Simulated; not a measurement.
The system is Zn2SeS.

```
Se Zn S
1.0
     1.95375    1.12800    6.38365
    -1.95375    1.12800    6.38365
     0.00000   -2.25600    6.38365
Se Zn S
1 2 1
Direct
  0.62453 0.62453 0.62453
  0.49638 0.49638 0.49638
  0.00374 0.00374 0.00374
  0.12535 0.12535 0.12535
```

The cell comes from a database or a generator and needn't be the stable form of this composition.

Base run:

```yaml
Program: an electronic-structure code
Functional: LDA
Potentials_or_basis: built-in PAW
Cutoff: "420 eV (not typed: the program's choice for these potentials)"
k_mesh: 8 × 8 × 8
Occupations: fermi-dirac, width 0.05 eV
Spin: no spin polarisation
```

Its results: band gap on the k mesh 1.25 eV, direct; pressure -3.6 GPa; largest force 0.013 eV/Å.

Problem. The run is repeated on the same cell with these changes: functional from LDA to r2SCAN; cutoff from 420 eV (not typed: the program's choice for these potentials) to 500 eV (not typed: the program's choice for these potentials). What comes out?

Solution. Band gap on the k mesh 2.04 eV, direct; pressure 0.1 GPa; largest force 0.017 eV/Å.

r2SCAN gives the wider gap, since meta-GGAs in the generalised Kohn-Sham scheme recover part of the derivative discontinuity.

Caveats: the PAW data sets come from PBE, with cores solved anew for the run's functional, which leaves a small shift of forces and pressure.

Wall time of the runs with 4 atoms in the input: LDA band structure, 29 s; r2SCAN band structure, 50 s. They ran on 2 threads of Arm Neoverse V1. Launch command: `dft run input.yaml --threads 2 --pin off --max-ram 5632MiB --backend cpu --events-out ev --progress --plain --runs-dir out`. Each time covers all that its run computed. The hosts were shared with other jobs. The program was a development build.
